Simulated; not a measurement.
HfRu under compression and expansion

```
CELL_PARAMETERS angstrom
3.22513 0.00000 0.00000
0.00000 3.22513 0.00000
0.00000 0.00000 3.22513
ATOMIC_POSITIONS crystal
Hf 0.00000 0.00000 0.00000
Ru 0.50000 0.50000 0.50000
```

The cell is the one relaxed in the Materials Project (mp-2802), not relaxed further here; entries there can be hypothetical.

No spin–orbit coupling, which matters for the heavy atoms here.

Methods: DFT, LDA, all-electron LAPW, scalar-relativistic; DFT, LDA, PAW with the program's default frozen-core files, scalar-relativistic.

For LAPW: a Γ-centred 10×10×10 k mesh, Fermi–Dirac smearing of 0.05 eV, basis error target 1 meV/atom, no spin polarisation. PAW takes a cutoff of 420 eV at this cell (files made with PBE, cores remade for this functional). The runs share mesh, smearing and spin set-up. Plane-wave (PAW) pressures include the program's estimate of the Pulay term.

The cell above is scaled evenly, with fractional coordinates and shape held.

| V/V(cell) | V (Å³/atom) | P, LAPW (GPa) | P, PAW (GPa) | free energy over the lowest listed, PAW (meV/atom) |
| --- | --- | --- | --- | --- |
| 0.9405 | 15.775 | 4.93 | 4.85 | 0.0 |
| 0.9800 | 16.438 | -4.48 | -4.54 | 0.1 |
| 1.0000 | 16.773 | -8.50 | -8.56 | 13.9 |
| 1.0200 | 17.108 | -12.10 | -12.15 | 35.6 |
| 1.0600 | 17.779 | -18.20 | -18.24 | 99.7 |

(1) What do Birch–Murnaghan fits to the pressures give?

## Answers

(1) LAPW: V0 = 16.10 Å³/atom, B0 = 228 GPa, B0′ = 4.4; PAW: V0 = 16.10 Å³/atom, B0 = 228 GPa, B0′ = 4.4.

Run times: 10 timed runs behind this (inputs of 2 atoms) took 7.7 to 61 s of wall time each (median 34 s), on one thread (processor not recorded). The program was a development build.
